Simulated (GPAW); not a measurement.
The system is TiNi.

```
Ni Ti
1.0
     2.98807    0.00000    0.00000
     0.00000    2.98807    0.00000
     0.00000    0.00000    2.98807
Ni Ti
1 1
Direct
  0.00000 0.00000 0.00000
  0.50000 0.50000 0.50000
```

The cell comes from a database or a generator and needn't be the stable form of this composition.

```yaml
Program: GPAW 26.7.0
Task: single point
Functional: PBEsol
Potentials_or_basis: PAW data sets generated in the run's folder for this functional
Cutoff: 600 eV
Basis: pw
k_mesh: 9 × 9 × 9
Occupations: fermi-dirac, width 0.05 eV
Spin: collinear spin, ferromagnetic start
Starting_moments: "[1.0, 1.0] μB"
```

On this cell: pressure -2.6 GPa; largest force zero by symmetry; net moment 0.00 μB per cell; band gap on the k mesh none (metal or under the smearing width).

The same run follows on a disturbed copy (atoms moved at random, drawn with an rms of 0.05 Å):

```
Ni Ti
1.0
     2.98807    0.00000    0.00000
     0.00000    2.98807    0.00000
     0.00000    0.00000    2.98807
Ni Ti
1 1
Direct
  0.98114 0.00126 0.98664
  0.50187 0.49515 0.50955
```

**Question.** What changes?

**Answer.** The energy (extrapolated to zero smearing) moves by +9.6 meV/atom; pressure -2.1 GPa; largest force 0.403 eV/Å; net moment 0.00 μB per cell; band gap on the k mesh none (metal or under the smearing width).

Forces on the atoms (eV/Å):
```
Ni   0.266 -0.079  0.293
Ti  -0.266  0.079 -0.293
```

Stress tensor (GPa, compression positive):
```
-2.14 -0.03  0.13
-0.03 -2.00 -0.04
 0.13 -0.04 -2.18
```

Caveats: the stock nickel data set gives pressures a few GPa off other programs.

Of two timed runs behind this (PBEsol single point; inputs of 2 atoms), the shorter needed 49 s of wall time and the longer 7.7 min, on one thread of Arm Neoverse V2. The hosts were shared, so the times are rough.
